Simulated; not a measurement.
# SnAs under changes of volume

One of the cells (22.918 Å³/atom); the others are scaled copies at fixed shape and fractional positions:

```
CELL_PARAMETERS angstrom
0.00000 2.84050 2.84050
2.84050 0.00000 2.84050
2.84050 2.84050 0.00000
ATOMIC_POSITIONS crystal
Sn 0.00000 0.00000 0.00000
As 0.50000 0.50000 0.50000
```

| Property | Result |
| --- | --- |
| Program | unnamed code |
| Functional | PBE |
| Potentials or basis | all-electron LAPW, scalar-relativistic |
| Cutoff | 247 eV (chosen from the basis error) |
| Basis error allowed | 0.0005 eV/atom |
| k mesh | 8 × 8 × 8 |
| Occupations | fermi-dirac, width 0.05 eV |
| Spin | no spin polarisation |

```csv
volume (Å³/atom),energy over the lowest point (meV/atom),pressure (GPa)
21.543,87.64,10.8
22.002,60.14,8.6
22.460,38.63,6.6
22.918,?,?
23.377,10.74,3.3
23.835,3.40,1.8
24.294,0.00,0.5
```

Question: What does the run at 22.918 Å³/atom give?

Answer: Energy over the lowest point 22.35 meV/atom; pressure 4.9 GPa.

Worked out: A Birch-Murnaghan fit of order 3 (a polynomial in V^(-2/3)) to the other rows has its minimum at 24.52 Å³/atom, just outside them, with B0 = V·E''(V) = 62 GPa and B' = 4.5. It gives 22.31 meV/atom at 22.918 Å³/atom, against the run's 22.35, and -dE/dV = 4.8 GPa, against 4.9.

Energies are extrapolated to zero smearing.

Timing: 7 timed runs behind this (PBE single point; inputs of 2 atoms) took 16 to 20 s of wall time each (median 16 s), on one thread of Arm Neoverse N1. Launch command: `dft run input.yaml --threads 1 --pin off --max-ram 2560MiB --backend cpu --events-out ev --progress --plain --runs-dir out`. The hosts were shared, and the program was a development build.
